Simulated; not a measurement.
# What a change of settings does: ScAg

First run: DFT, PBEsol, all-electron LAPW, scalar-relativistic.

Command: `dft run input.yaml --threads 1 --pin off --max-ram 2048MiB --backend cpu --events-out ev --progress --plain --runs-dir out` It took 12 s on 1 thread of Intel(R) Xeon(R) Platinum 8488C (Sapphire Rapids) (shared host), peak memory 0.41 GiB.

```yaml
crystal:
  lattice:
    - [2.9556078274, 0.0, 0.0]
    - [0.0, 2.9556078274, 0.0]
    - [0.0, 0.0, 2.9556078274]
  atoms:
    - { symbol: Sc, position: [0.5, 0.5, 0.5] }
    - { symbol: Ag, position: [0.0, 0.0, 0.0] }
kpoints:
  mp_grid: { grid: [11, 11, 11] }
  band_path:
    path:
      - [0.0, 0.0, 0.0]
      - [0.0, 0.5, 0.0]
      - [0.5, 0.5, 0.0]
      - [0.0, 0.0, 0.0]
      - [0.5, 0.5, 0.5]
      - [0.0, 0.5, 0.0]
      - [0.5, 0.5, 0.5]
      - [0.5, 0.5, 0.0]
    npoints: 6
scf:
  occupations: { method: fermi_dirac, width: 0.05 }
hamiltonian:
  xc: pbesol
  pseudopotentials: { kind: all_electron, lapw: { basis_error: 0.001 } }
output:
  forces: true
  stress: true
  eigenvalues: true
  populations: true
```

The base volume is that of a database entry, so it needn't be at zero pressure; the structure needn't be the stable phase, at rest or compressed.

This run: volume at 0.65 of the series' base cell.

It converges in 7 SCF iterations at a pressure of 88.7 GPa.

The input is then changed:

```diff
 scf:
-  occupations: { method: fermi_dirac, width: 0.05 }
+  occupations: { method: tetrahedron_uncorrected }
+  lower_state_search: light
 hamiltonian:
   pseudopotentials: { kind: all_electron, lapw: { basis_error: 0.001 } }
+  hubbard: { sites: [{ species: Ag, l: d, u_eff: 5.0 }], double_counting: amf }
 output:
```

Task: Predict the outcome of the changed run.

Result: It converges in 8 SCF iterations. More than one line changes, and not each need have an effect.
